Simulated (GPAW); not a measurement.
Runs of GPAW 26.7.0 on ZrB2. Symmetry: P6/mmm, No. 191, hexagonal system. Conventional cell: a = 3.170 Å, b = 3.170 Å, c = 3.533 Å, α = 90.00°, β = 90.00°, γ = 120.00°. Zr (site symmetry 6/mmm) is surrounded by 12 B at 2.54 Å. B (site symmetry -6m2) is surrounded by 3 B at 1.83 Å. 

```csv
task,level,potentials or basis,spin,cell,k mesh,eigensolver,optimizer,fmax,max steps,band path,gap on the mesh (eV),pressure (GPa),relaxed volume (Å³/atom)
relaxation of cell and atoms,BLYP+D3(BJ),"PAW data sets generated in the run's folder for this functional, pw",off,relaxed,7 × 7 × 5,davidson,LBFGS,0.02 eV/Å,100,-,none,-0.2,(b)
band structure,revPBE,"the program's PAW data sets (release 1.2.1) made for this functional, pw",off,as given,10 × 10 × 8,-,-,-,-,"GMKGALHA,LM,KH",-,(a),-
relaxation of cell and atoms,r2SCAN,"GPAW PAW data sets (gpaw-data 1.2.1), pw",off,relaxed,7 × 7 × 5,-,BFGS,0.01 eV/Å,60,-,none,0.0,10.28
band structure,BLYP,"PAW data sets generated in the run's folder for this functional, pw",off,as given,10 × 10 × 8,davidson,-,-,-,"GMKGALHA,LM,KH",-,6.1,-
band structure,r2SCAN,"GPAW PAW data sets (gpaw-data 1.2.1), pw","SOC, no magnetisation",as given,7 × 7 × 6,-,-,-,-,"GMKGALHA,LM,KH",-,0.5,-
```

Alike in all rows: cutoff (eV) 800; smearing fermi-dirac 0.05 eV.

Problem. Estimate the missing entries.

Solution. (a) 2.8; (b) 9.92.

Caveats: the real-space grid changes only in steps as the cell moves (some runs); the PAW data sets were made with another functional, which shifts forces and pressure a little (some runs); pairwise dispersion overbinds metals, which lowers pressure and volume (some runs); spin-orbit coupling was added after a scalar SCF, so levels and gaps hold it while energy, forces, pressure and moments don't (some runs); this program's spin-orbit splittings come out too wide for heavy elements (some runs).

A k mesh can miss the band edges, and rows without SOC leave out spin-orbit coupling on Zr.

A gap of «none» marks a metal or a gap under the smearing width.

Runs at the PBE level aren't shown here.

Wall-clock times with 3 atoms in the input: BLYP+D3(BJ) cell relaxation, 81 s; BLYP band structure, 83 s; revPBE band structure, 92 s; r2SCAN band structure, 2.8 min; r2SCAN cell relaxation, 5.7 min. They ran on one thread of AMD EPYC 7R43 (Zen 3) or Arm Neoverse V1. This isn't a like-for-like benchmark. The hosts were shared with other jobs, which can slow a run.
